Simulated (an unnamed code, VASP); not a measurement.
# MgSe in VASP and in the unnamed code

File INCAR:

```
SYSTEM = MgSe
ALGO = Fast ; EDIFF = 1E-6
ENCUT = 520 ; GGA = PE
ISIF = 2 ; ISMEAR = 0
LASPH = .True. ; LCHARG = .False.
LREAL = .False. ; LWAVE = .False.
NBANDS = 16 ; NELM = 100
PREC = Accurate ; SIGMA = 0.02
```

File KPOINTS:

```
k-points
0
Gamma
  8 8 6
  0 0 0
```

POSCAR

```
MgSe
1.0
    2.7543379145      2.7543379145      0.0000000000
   -2.7543379145      2.7543379145      0.0000000000
    0.3116177627      0.3116177627      5.5086758290
Mg Se
2 2
Direct
    0.0000000000      0.0000000000      0.0000000000
    0.5000000000      0.5000000000      0.5000000000
    0.5000000000      0.5000000000      0.0000000000
    0.0000000000      0.0000000000      0.5000000000
```

Input for the unnamed code:

```yaml
crystal:
  lattice:
    - [2.7543379145, 2.7543379145, 0.0]
    - [-2.7543379145, 2.7543379145, 0.0]
    - [0.3116177627, 0.3116177627, 5.508675829]
  atoms:
    - { symbol: Mg, position: [0.0, 0.0, 0.0] }
    - { symbol: Mg, position: [0.5, 0.5, 0.5] }
    - { symbol: Se, position: [0.5, 0.5, 0.0] }
    - { symbol: Se, position: [0.0, 0.0, 0.5] }
basis:
  ecutwfc: 420
kpoints:
  mp_grid: { grid: [8, 8, 6] }
hamiltonian:
  xc: pbe
scf:
  occupations: { method: gaussian, width: 0.02 }
output:
  forces: true
  stress: true
  eigenvalues: true
```

Change from the starting cell: shear of c along a, cell held, atoms relaxed: +8.0 %.

Alike in both runs: task single point; functional PBE; k mesh 8 × 8 × 6; occupations gaussian, width 0.02 eV; no spin polarisation.

|  | VASP | unnamed code |
| --- | --- | --- |
| version | VASP 6.6.1 | unnamed code |
| potentials or method | VASP PAW PBE potentials, release 64 (Mg, Se) | scalar-relativistic, plane waves, PAW |
| plane-wave cutoff (eV) | 520 | 420 |
| valence electrons in the cell | 16 | 52 |

```tsv
	VASP	unnamed code	unnamed code less VASP
gap on the k mesh at the Fermi level (eV)	1.30	1.32	+0.024
least direct gap on the mesh (eV)	1.39	1.42	+0.024
pressure (GPa)	-0.2	0.0	+0.16
largest component of the traceless stress (GPa)	2.38	2.37	-0.006
```

The functional is the same, so the differences come from potentials, cutoffs and numerics. The two sets of potentials don't hold the same shells in valence.

A k mesh can miss the band edges.

Cost of the runs:

- unnamed code: 73 s of wall time on 1 thread (processor not recorded), started by `dft run input.yaml --threads 1 --pin off --max-ram 1331MiB --backend cpu --events-out ev --progress --plain --runs-dir out`.

Each time is that of a single run on a shared host, so it is rough. A run may also have computed things that aren't shown. The unnamed code was a development build. These times show the scale of the cost.
